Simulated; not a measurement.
# TiAu (P1): convergence with k mesh

Aim: find how far k mesh must go before the results for TiAu settle, at PBE. This setting moves, with any that are tied to it; all else stays.

Everything below comes from runs of the program. Logs are shortened: lines on timing, memory, paths and dates and some standing lists are left out, and cuts for length are marked.

## 1. The cell of the first run

The typed cell holds 2 atoms: a = 2.986 Å, b = 2.986 Å, c = 4.554 Å, α = 90.00°, β = 90.00°, γ = 120.00°.

The cell comes from a database or a generator and needn't be the stable form of this composition.

The cell isn't the ideal one: atoms moved at random, drawn with an rms of 0.05 Å.

## 2. With k mesh 3 × 3 × 2

input.yaml reads:

```yaml
crystal:
  lattice:
    - [2.9864759274, 0.0, 0.0]
    - [-1.4932379637, 2.5863640209, 0.0]
    - [0.0, 0.0, 4.554018]
  atoms:
    - { symbol: Au, position: [0.320638, 0.657225, 0.503852] }
    - { symbol: Ti, position: [0.014523, 0.013419, -0.006051] }
hamiltonian:
  xc: pbe
  pseudopotentials: { kind: paw }
kpoints:
  mp_grid: { grid: [3, 3, 2] }
scf:
  occupations: { method: fermi_dirac, width: 0.1 }
output:
  forces: true
  stress: true
  eigenvalues: true
```

Potentials or basis: built-in PAW.

Launch:

```console
dft run input.yaml --threads 2 --pin off --max-ram 5632MiB --backend cpu --events-out ev --progress --plain --runs-dir out
```

The log of the run:

```text
Warning: RAYON_NUM_THREADS=2 ignored (pool sized by the plan → 2); use --threads N
Engine: dft, x86_64-unknown-linux-gnu
Pseudopotentials: kind: paw
Pseudopotential: Au, paw, valence charge 19, recommended cutoff 420 eV (normal), Au.paw
Pseudopotential: Ti, paw, valence charge 12, recommended cutoff 420 eV (normal), Ti.paw
Functional definition: PBE
  parameter kappa = 0.804
  parameter beta = 0.06672455060314922
  exchange = pbe_x(kappa = kappa, mu = beta*pi^2/3)
  correlation = pbe_c(beta = beta)
Crystal: 2 atoms, lattice volume = 35.176 Å³
Basis set: ecut = 420 eV, 675 PW (Γ), exchange–correlation on 40×40×64 points (8 copies of the dense FFT grid, shifted against one another)
Bands: 20, of which v1, the nominal top of the filled ones, is band 16 counted from 1 (15 counted from 0)
Symmetry: 1 space group operations
Space group: P1 (ITA 1), of the structure as read, at distance tolerance 3.3e-5 Å
k-points: 10 of 18 (time reversal used)
Non-local potential: Au, projectors of the file, l = 0: 3, l = 1: 2, l = 2: 2, l = 3: 1
Non-local potential: Ti, projectors of the file, l = 0: 3, l = 1: 2, l = 2: 3, l = 3: 1
PAW form: soft (Blöchl's): semilocal exchange-correlation on the pseudo side does not see the compensation charge
PAW one-centre angular grid: Au, 590 points (default); XC on 64 Gauss nodes
PAW one-centre angular grid: Ti, 590 points (default); XC on 64 Gauss nodes
Initial density: superposition of atomic densities (neutral atoms: chi_scale 0, normalization atom), corrected by the library's trained network
Initial wavefunctions: pseudopotential atomic-orbital guess
Functional: x = pbe(κ = 0.804, μ = 0.2195149727645171), c = pbe(β = 0.06672455060314922)
SCF iter   1: F=—  HF=-15649.583750 eV  |F-HF|=—  |Δ(HF+E_count)|=         —  Δρ=1.20e-2  dr2=3.83e-2  ethr=1.77e-3  ⟨swp⟩=4.3  Hψ=754  notcnv=0
preconditioner: auto → none  [metal: Δε(μ)=0.068 eV  Ē_g=6.098 eV  σ=0.100 eV  W_gap=0.17  n_scr=8 (ndim 8)  ℏωp=24.2 eV  f_vac=0.000  D(μ)=2.88/eV (n_scr^D=34)  sad-step TF]
SCF iter   2: F=—  HF=-15649.578370 eV  |F-HF|=—  |Δ(HF+E_count)|=   5.38e-3  Δρ=6.47e-3  dr2=1.52e-2  ethr=1.24e-4  ⟨swp⟩=2.0  Hψ=308  notcnv=0
SCF iter   3: F=—  HF=-15649.575542 eV  |F-HF|=—  |Δ(HF+E_count)|=   2.83e-3  Δρ=1.33e-3  dr2=6.28e-4  ethr=4.90e-5  ⟨swp⟩=2.0  Hψ=295  notcnv=0
SCF iter   4: F=—  HF=-15649.575437 eV  |F-HF|=—  |Δ(HF+E_count)|=   1.05e-4  Δρ=3.99e-4  dr2=4.62e-5  ethr=2.03e-6  ⟨swp⟩=2.1  Hψ=290  notcnv=0
SCF iter   5: F=—  HF=-15649.575428 eV  |F-HF|=—  |Δ(HF+E_count)|=   8.99e-6  Δρ=1.03e-4  dr2=3.47e-6  ethr=1.49e-7  ⟨swp⟩=2.0  Hψ=268  notcnv=0
SCF iter   6: F=—  HF=-15649.575428 eV  |F-HF|=—  |Δ(HF+E_count)|=   3.40e-7  Δρ=4.38e-5  dr2=1.89e-6  ethr=1.12e-8  ⟨swp⟩=2.0  Hψ=282  notcnv=0
SCF iter   7: F=-15649.575428 eV  HF=-15649.575428 eV  |F-HF|=5.65e-9  |Δ(HF+E_count)|=   4.29e-7  Δρ=9.52e-6  dr2=1.77e-8  ethr=3.23e-10  ⟨swp⟩=3.4  Hψ=830  notcnv=0
SCF 1 converged in 7 iterations: F = -15649.575428 eV  dr2 = 1.77e-8
SCF converged after 7 iterations
Free energy (F): -15649.575428 eV
Harris-Foulkes:  -15649.575428 eV  (|F-HF|=5.65e-9)
Internal energy: -15649.472670 eV  (E = F + TS)
E sigma→0 (E₀):  -15649.524049 eV
Entropy (-TS):   -0.102758 eV (-51.379 meV/atom)
Fermi energy:    16.702775 eV
--- Per-component energies (eV) ---
  E_band       = -408.545160
  E_kinetic    = 875.942414
  E_local      = -2772.212204  (includes V_loc(G=0)·N_el)
  E_nonlocal   = 80.139064
  E_hartree    = 1168.200807
  E_xc         = -326.039214
  E_vxc        = -397.937896  (∫ρ·V_xc dr)
  E_paw        = -10753.006060  (= ΣΔE_a)
  E_vpaw       = -530.881834  (= ΣTr[D̂ρ^β])
  E_aug_tail   = 0.001529  (compensation charges beyond the density's cutoff)
  E_ewald      = -3922.499006
  E_smearing   = -0.102758  (= −TS)
  E_closure    = -0.000000  (closes the sum)
  Σ components = -15649.575428   (vs F -15649.575428, Δ=0.00e0)
--- Forces (eV/Å), atoms counted from 1 ---
  atom   1  Au     0.11445215     0.15658697    -0.21352714
  atom   2  Ti    -0.11445549    -0.15659139     0.21325562
  max |Σ_I F_I| component: 2.72e-4 eV/Å
--- Stress (GPa, compression-positive) ---
       -4.887200      -0.882022      -0.105429
       -0.882022      -2.639788      -0.168880
       -0.105428      -0.168880      -1.540045
  P = ⅓ Tr σ = -3.0223 GPa (-30.223 kbar)
--- Band table (eV; the first three rows and the last of 10) ---
  k-point 0: bands = ["-89.2873", "-40.7462", "-40.6234", "-40.6094", "-40.1507", "-16.4738", "-16.1718", "-16.1711", "8.1632", "10.6723", "12.0179", "12.0266", "12.9388", "13.0359", "15.8635", "16.8835", "17.5987", "17.6208", "18.9844", "19.0880"]
  k-point 1: bands = ["-89.2873", "-40.7606", "-40.6234", "-40.6093", "-40.1351", "-16.4865", "-16.1722", "-16.1712", "9.0118", "11.9238", "11.9589", "11.9799", "12.0594", "12.9424", "12.9605", "16.7247", "17.8474", "17.8863", "18.9744", "19.0478"]
  k-point 2: bands = ["-89.2839", "-40.7361", "-40.7073", "-40.6319", "-40.1033", "-16.4726", "-16.4332", "-16.2406", "10.2436", "11.3382", "11.4219", "12.5736", "12.5985", "13.5135", "16.1710", "16.2482", "17.8144", "19.0266", "19.1931", "23.1905"]
  k-point 9: bands = ["-89.2839", "-40.7409", "-40.7008", "-40.6353", "-40.1018", "-16.4693", "-16.4355", "-16.2416", "10.4292", "10.9750", "11.9010", "12.7325", "13.0031", "13.4793", "15.0533", "16.8823", "18.3754", "18.5012", "18.6713", "19.3066"]
```

It took 0.7 s on 2 threads of Intel Xeon at 2.70GHz, shared host; peak memory 0.31 GiB.

What came out:

| Item | Value |
| --- | --- |
| Free energy | -15649.5754 eV |
| Pressure | -3.0 GPa |
| Largest force | 0.288 eV/Å |
| Band gap on the k mesh | none (metal or under the smearing width) |

## 3. With k mesh 4 × 4 × 2

Changes to input.yaml since step 2:

```diff
@@ -12,3 +12,3 @@
 kpoints:
-  mp_grid: { grid: [3, 3, 2] }
+  mp_grid: { grid: [4, 4, 2] }
 scf:
```

Potentials or basis: built-in PAW.

Launch:

```console
dft run input.yaml --threads 2 --pin off --max-ram 5632MiB --backend cpu --events-out ev --progress --plain --runs-dir out
```

Wall time 0.88 s (2 threads of Intel Xeon at 2.70GHz, shared host); peak memory 0.32 GiB.

What came out:

```yaml
Free_energy: -15649.2420 eV
Pressure: -0.7 GPa
Largest_force: 0.305 eV/Å
Band_gap_on_the_k_mesh: none (metal or under the smearing width)
```

## 4. With k mesh 5 × 5 × 3

Changes to input.yaml since step 3:

```diff
@@ -12,3 +12,3 @@
 kpoints:
-  mp_grid: { grid: [4, 4, 2] }
+  mp_grid: { grid: [5, 5, 3] }
 scf:
```

Launch:

```console
dft run input.yaml --threads 2 --pin off --max-ram 5632MiB --backend cpu --events-out ev --progress --plain --runs-dir out
```

Wall time 1.4 s (2 threads of Intel Xeon at 2.70GHz, shared host); peak memory 0.34 GiB.

What came out:

* Free energy: -15649.3491 eV
* Pressure: -1.0 GPa
* Largest force: 0.315 eV/Å
* Band gap on the k mesh: none (metal or under the smearing width)

## 5. With k mesh 6 × 6 × 4

Changes to input.yaml since step 4:

```diff
@@ -12,3 +12,3 @@
 kpoints:
-  mp_grid: { grid: [5, 5, 3] }
+  mp_grid: { grid: [6, 6, 4] }
 scf:
```

Launch:

```console
dft run input.yaml --threads 2 --pin off --max-ram 5632MiB --backend cpu --events-out ev --progress --plain --runs-dir out
```

Wall time 2.6 s (2 threads of Intel Xeon at 2.70GHz, shared host); peak memory 0.38 GiB.

Results:

| Property | Result |
| --- | --- |
| Free energy | -15649.3417 eV |
| Pressure | -0.8 GPa |
| Largest force | 0.290 eV/Å |
| Band gap on the k mesh | none (metal or under the smearing width) |

## 6. With k mesh 7 × 7 × 4

Changes to input.yaml since step 5:

```diff
@@ -12,3 +12,3 @@
 kpoints:
-  mp_grid: { grid: [6, 6, 4] }
+  mp_grid: { grid: [7, 7, 4] }
 scf:
```

Potentials or basis: built-in PAW.

Launch:

```console
dft run input.yaml --threads 2 --pin off --max-ram 5632MiB --backend cpu --events-out ev --progress --plain --runs-dir out
```

It took 3.2 s on 2 threads of Intel Xeon at 2.70GHz, shared host; peak memory 0.39 GiB.

Results (log left out):

```yaml
Free_energy: -15649.3327 eV
Pressure: -0.6 GPa
Largest_force: 0.294 eV/Å
Band_gap_on_the_k_mesh: none (metal or under the smearing width)
```

## 7. With k mesh 9 × 9 × 5

Changes to input.yaml since step 6:

```diff
@@ -12,3 +12,3 @@
 kpoints:
-  mp_grid: { grid: [7, 7, 4] }
+  mp_grid: { grid: [9, 9, 5] }
 scf:
```

Launch:

```console
dft run input.yaml --threads 2 --pin off --max-ram 5632MiB --backend cpu --events-out ev --progress --plain --runs-dir out
```

Wall time 4.7 s (2 threads of Intel Xeon at 2.70GHz, shared host); peak memory 0.46 GiB.

Results (log left out):

```yaml
Free_energy: -15649.3405 eV
Pressure: -0.7 GPa
Largest_force: 0.298 eV/Å
Band_gap_on_the_k_mesh: none (metal or under the smearing width)
```

## 8. With k mesh 12 × 12 × 7

Changes to input.yaml since step 7:

```diff
@@ -12,3 +12,3 @@
 kpoints:
-  mp_grid: { grid: [9, 9, 5] }
+  mp_grid: { grid: [12, 12, 7] }
 scf:
```

Launch:

```console
dft run input.yaml --threads 2 --pin off --max-ram 5632MiB --backend cpu --events-out ev --progress --plain --runs-dir out
```

Wall time 13 s (2 threads of Intel Xeon at 2.70GHz, shared host); peak memory 0.64 GiB.

Results (log left out):

```
Free energy            : -15649.3430 eV
Pressure               : -0.7 GPa
Largest force          : 0.301 eV/Å
Band gap on the k mesh : none (metal or under the smearing width)
```

## 9. With k mesh 14 × 14 × 8

Changes to input.yaml since step 8:

```diff
@@ -12,3 +12,3 @@
 kpoints:
-  mp_grid: { grid: [12, 12, 7] }
+  mp_grid: { grid: [14, 14, 8] }
 scf:
```

Potentials or basis: built-in PAW.

Launch:

```console
dft run input.yaml --threads 2 --pin off --max-ram 5632MiB --backend cpu --events-out ev --progress --plain --runs-dir out
```

It took 23 s on 2 threads of Intel Xeon at 2.70GHz, shared host; peak memory 0.82 GiB.

The run converged. Its results:

```
Free energy            : -15649.3427 eV
Pressure               : -0.7 GPa
Largest force          : 0.299 eV/Å
Band gap on the k mesh : none (metal or under the smearing width)
```

## 10. With k mesh 17 × 17 × 10

Changes to input.yaml since step 9:

```diff
@@ -12,3 +12,3 @@
 kpoints:
-  mp_grid: { grid: [14, 14, 8] }
+  mp_grid: { grid: [17, 17, 10] }
 scf:
```

Launch:

```console
dft run input.yaml --threads 2 --pin off --max-ram 5632MiB --backend cpu --events-out ev --progress --plain --runs-dir out
```

Run time: 31 s. Hardware: 2 threads of Intel Xeon at 2.70GHz, shared host; peak memory 1.2 GiB.

It converged, with:

```yaml
Free_energy: -15649.3428 eV
Pressure: -0.7 GPa
Largest_force: 0.300 eV/Å
Band_gap_on_the_k_mesh: none (metal or under the smearing width)
```

## 11. The series at a glance

```csv
k mesh,"energy less the tightest run, at zero smearing (meV/atom)",pressure (GPa),largest force (eV/Å),SCF cycles,CPU time (s),peak memory (GiB)
3 × 3 × 2,-115.60,-3.02,0.288,7,1.1,0.31
4 × 4 × 2,47.65,-0.69,0.305,7,1.5,0.32
5 × 5 × 3,-4.78,-0.98,0.315,7,2.5,0.34
6 × 6 × 4,0.00,-0.79,0.290,7,4.6,0.38
7 × 7 × 4,5.76,-0.58,0.294,7,5.9,0.39
9 × 9 × 5,1.07,-0.66,0.298,6,8.9,0.46
12 × 12 × 7,-0.21,-0.71,0.301,6,25,0.64
14 × 14 × 8,0.11,-0.70,0.299,6,44,0.82
17 × 17 × 10,0.00,-0.71,0.300,6,61,1.2
```

Against the tightest run, the energy stays within 1 meV/atom from 12 × 12 × 7 on; the pressure stays within 0.1 GPa from 9 × 9 × 5 on; the largest force stays within 0.005 eV/Å from 9 × 9 × 5 on. Meshes of other sizes hit other points, so gaps and Fermi surfaces needn't settle smoothly. The tightest run that finished is the yardstick and may itself not be fully converged.
